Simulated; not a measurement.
The system is BiO.

```
Bi O
1.0
     1.99990    1.15464    3.12233
    -1.99990    1.15464    3.12233
     0.00000   -2.30928    3.12233
Bi O
1 1
Direct
  0.00727 0.00727 0.00727
  0.26773 0.26773 0.26773
```

The cell comes from a database or a generator and needn't be the stable form of this composition.

Base run:

| Item | Value |
| --- | --- |
| Program | unnamed code |
| Functional | PBE |
| Potentials or basis | built-in PAW |
| Cutoff | 420 eV (not typed: the program's choice for these potentials) |
| k mesh | 8 × 8 × 8 |
| Occupations | fermi-dirac, width 0.05 eV |
| Spin | spin-orbit coupling, no magnetisation |

Its results: band gap on the k mesh none (metal or under the smearing width); pressure 2.6 GPa; largest force 0.043 eV/Å.

Task: The run is repeated on the same cell with these changes: spin from spin-orbit coupling, no magnetisation to no spin polarisation; potential files from those of the base run to others of the same set. What comes out?

Result: Band gap on the k mesh none (metal or under the smearing width); pressure 0.4 GPa; largest force 0.014 eV/Å.

Caveats: spin-orbit coupling is left out, which moves the levels of the heavy elements (some runs); an odd number of electrons without spin polarisation forces a metal (some runs); a magnetic or distorted state may lie lower (some runs).

Wall time of the runs with 2 atoms in the input: PBE band structure, 6.6 s; PBE band structure with spin-orbit coupling, 21 s. They ran on 2 threads of Arm Neoverse V1. Launch command: `dft run input.yaml --threads 2 --pin off --max-ram 5632MiB --backend cpu --events-out ev --progress --plain --runs-dir out`. This isn't a like-for-like benchmark. The hosts were shared, so the times are rough. The program was a development build.
